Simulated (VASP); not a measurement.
HgS:

```
Hg S
1.0
     0.00000    2.79076    2.79076
     2.79076    0.00000    2.79076
     2.79076    2.79076    0.00000
Hg S
1 1
Direct
  0.00000 0.00000 0.00000
  0.50000 0.50000 0.50000
```

Measurements of this composition are mostly on another form, of space group No. 152.

| Quantity | Value |
| --- | --- |
| Program | VASP 6.6.1 |
| Task | relaxation of cell and atoms |
| Functional | PBEsol |
| Potentials or basis | VASP PAW PBE potentials, release 64 (Hg, S) |
| Cutoff | 600 eV |
| k mesh | 14 × 14 × 14 |
| Occupations | gaussian, width 0.1 eV |
| Spin | no spin polarisation |

At the start: pressure -4.4 GPa; volume 21.74 Å³/atom.

Question: How do energy, volume and symmetry change on relaxing?

Answer: Over 3 steps the energy falls by 19.1 meV/atom and the volume is 20.41 Å³/atom (-6.1 %); space group Fm-3m (No. 225, to 0.05 Å).

The path:
```
step  energy change (eV)  largest force (eV/Å)  pressure (GPa)  volume (Å³)
   1              0.0000                0.0000           -4.36        43.47
   2             -0.0321                0.0000            2.08        39.86
   3             -0.0383                0.0000            0.01        40.83
```

Final structure:
```yaml
crystal:
  lattice:
    - [0.00000, 2.73300, 2.73300]
    - [2.73300, 0.00000, 2.73300]
    - [2.73300, 2.73300, 0.00000]
  atoms:
    - { symbol: Hg, position: [0.00000, 0.00000, 0.00000] }
    - { symbol: S, position: [0.50000, 0.50000, 0.50000] }
```

Caveat: the PAW data sets were made with another functional, which shifts forces and pressure a little.

Run time: the PBEsol cell relaxation behind this (2 atoms in its input) took 81 s of wall time on one MPI rank of Intel Xeon 6975P-C (Granite Rapids). Launch command: `mpirun -np 1 vasp_std > vasp.out`. The host was shared, so the time is rough.
